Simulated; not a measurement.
The system is B2W.

```
W B
1.0
     3.02000    0.00000    0.00000
    -1.51000    2.61540    0.00000
     0.00000    0.00000    3.05000
W B
1 2
Direct
  0.00000 0.00000 0.00000
  0.66667 0.33333 0.50000
  0.33333 0.66667 0.50000
```

Program: an electronic-structure code. Alike in all runs: potentials or basis built-in PAW; no spin polarisation; cell as given; k mesh 5 × 5 × 5; cutoff (eV) 420; smearing fermi-dirac 0.05 eV; the mesh is coarse, so values aren't converged.

Order these runs on this cell by their pressure, lowest first.
A. level HSE03; points for each segment of the path 4
B. level B3LYP
C. level PBEsol0

C (24.9 GPa), A (30.8 GPa), B (40.4 GPa).

Caveats: all runs use coarse meshes; the PAW data sets come from PBE, with cores solved anew for the run's functional, which leaves a small shift of forces and pressure; the thresholds are loose for stress; the pressure on the cell as given is tens of GPa (some runs); so large a pressure means that the cell lies far from this level's equilibrium, or that cutoff or potentials fall short (some runs).

Wall times with 3 atoms in the input: PBEsol0 single point, 14 s; B3LYP single point, 14 s; HSE03 band structure, 27 s. They ran on one NVIDIA H100 GPU, with 2 threads of AMD EPYC 7R13 (Zen 3). The times give a sense of scale, and aren't a controlled comparison. The hosts were shared, so the times are rough. The program was a development build.
